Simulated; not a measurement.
Theory: DFT, PBE, PAW with the program's default frozen-core files, scalar-relativistic.

Fixed geometries (conventional cell, sites, source; prototypes and MP cells may be hypothetical) and settings:

NaCuO2: C2/m, a = 6.35 Å, b = 2.75 Å, c = 6.10 Å, α = 90.00°, β = 120.76°, γ = 90.00°; Na 2d (0.000 0.500 0.500), Cu 2a (0.000 0.000 0.000), O 4i (0.655 0.000 0.230); COD 1527508, reported; 15×15×7 k mesh, smearing 0.03 eV, no spin
NaNiO2: C2/m, a = 5.33 Å, b = 2.86 Å, c = 5.59 Å, α = 90.00°, β = 110.50°, γ = 90.00°; Na 2d (0.000 0.500 0.500), Ni 2a (0.000 0.000 0.000), O 4i (0.278 0.000 0.795); COD 4124638, reported; 16×16×8 k mesh, smearing 0.03 eV, cell moment 1.0 μB from parallel starts
Na3ClO: Pm-3m, a = 4.50 Å, b = 4.50 Å, c = 4.50 Å, α = 90.00°, β = 90.00°, γ = 90.00°; Na 3d (0.500 0.000 0.000), Cl 1b (0.500 0.500 0.500), O 1a (0.000 0.000 0.000); COD 9007768, reported; 5×5×5 k mesh, smearing 0.03 eV, no spin
NaTaO3: Pm-3m, a = 3.93 Å, b = 3.93 Å, c = 3.93 Å, α = 90.00°, β = 90.00°, γ = 90.00°; Na 1a (0.000 0.000 0.000), Ta 1b (0.500 0.500 0.500), O 3c (0.500 0.500 0.000); COD 1542125, reported; 5×5×5 k mesh, smearing 0.03 eV, no spin

Semilocal functionals give too small gaps and can close them; gaps under 0.4 eV may also close off the mesh.

No spin–orbit coupling, which matters for the heavy atoms here.

The table gives the Bader charge on Na.

```
      compound   charge      gap
 NaCuO2 (C2/m)  +0.86 e  0.45 eV
 NaNiO2 (C2/m)  +0.85 e     none
Na3ClO (Pm-3m)  +0.83 e  2.13 eV
NaTaO3 (Pm-3m)  +0.89 e  2.41 eV
```

Time and hardware: 4 timed runs behind this (inputs of 4 to 5 atoms) needed 8.6 to 89 s of wall time each, on 1 to 2 threads (processor not recorded). The program was a development build.
